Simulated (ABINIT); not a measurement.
Crystal: HfS2.

```
Hf S
1.0
     3.63966    0.00000    0.00000
    -1.81983    3.15204    0.00000
     0.00000    0.00000    6.05556
Hf S
1 2
Direct
  0.00000 0.00000 0.00000
  0.33333 0.66667 0.23605
  0.66667 0.33333 0.76395
```

The cell is a database's computed one.

Base run:

* Program: ABINIT 10.8.3 (patched build)
* Functional: BLYP
* Potentials or basis: JTH PAW PBE v2.0
* Cutoff: 653 eV
* k mesh: 8 × 8 × 5
* Occupations: fermi-dirac, width 0.05 eV
* Spin: no spin polarisation

Its results: band gap on the k mesh 1.25 eV, indirect (least direct gap 1.94 eV); pressure 5.3 GPa; largest force 0.385 eV/Å.

After a change of settings the same cell gave: band gap on the k mesh 1.14 eV, indirect (least direct gap 1.85 eV); pressure -1.5 GPa; largest force 0.035 eV/Å. Which change was it?
A. functional from BLYP to revPBE
B. functional from BLYP to LDA
C. functional from BLYP to WC
D. functional from BLYP to PW91

C.

WC binds more tightly than BLYP, so the same cell stands under less pressure.

Caveats: the PAW data sets were made with another functional, which shifts forces and pressure a little; spin-orbit coupling is left out, which moves the levels of the heavy elements; an odd mesh through Γ misses points on the zone boundary, where band edges often lie; this functional lacks dispersion, which binds the layers, so the pressure and a relaxed spacing across them are unreliable.

Timing: 9 timed runs behind this (inputs of 3 atoms) took 55 to 64 s of wall time each (median 57 s), on one thread of Arm Neoverse V2. Among them: LDA single point, 55 s; PBE single point, 55 s; BLYP single point, 56 s; revPBE single point, 57 s; WC single point, 58 s; PW91 single point, 61 s. Launch command: `abinit run.abi > log 2>&1`. Each time covers all that its run computed. The hosts were shared with other jobs.
